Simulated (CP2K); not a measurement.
Runs of CP2K 2026.2 on MgO. The structure is cubic, space group Fm-3m (No. 225). The conventional cell has a = 4.194 Å, b = 4.194 Å, c = 4.194 Å, α = 90.00°, β = 90.00°, γ = 90.00°. Around Mg (site symmetry m-3m) lie 6 O at 2.10 Å. O (site symmetry m-3m) is surrounded by 6 Mg at 2.10 Å. The cell is a database's computed one.

```csv
level,cutoff of the non-local correlation (Ry),gap on the mesh (eV),pressure (GPa)
vdW-DF2,300,5.08,13.8
LDA,-,(c),1.8
TPSS,-,(a),9.4
rev-vdW-DF2,300,(b),8.3
BLYP,-,5.04,13.4
PBEsol,-,4.68,7.0
```

Alike in all rows: task band structure; potentials or basis POTENTIAL_UZH Mg GTH-PBE-q10, O GTH-PBE-q6; TZVP-MOLOPT-PBE-GTH basis; no spin polarisation; cell as given; k mesh 11 × 11 × 11; smearing fermi-dirac 0.05 eV.

Fill in the values left out.

(a) 5.00; (b) 4.84; (c) 4.56.

Caveats: the potentials were made for another functional, which shifts forces and pressure; the basis of atomic orbitals isn't converged, which shifts pressures, moduli and gaps; the run breaks the cell's symmetry a little (some runs).

Runs at the PBE level aren't shown here.

Wall times with 2 atoms in the input: BLYP band structure, 43 s; LDA band structure, 44 s; rev-vdW-DF2 band structure, 45 s; PBEsol band structure, 51 s; vdW-DF2 band structure, 53 s; TPSS band structure, 96 s. They ran on one thread of Arm Neoverse V1. Each time covers all that its run computed. The hosts were shared with other jobs, which can slow a run.
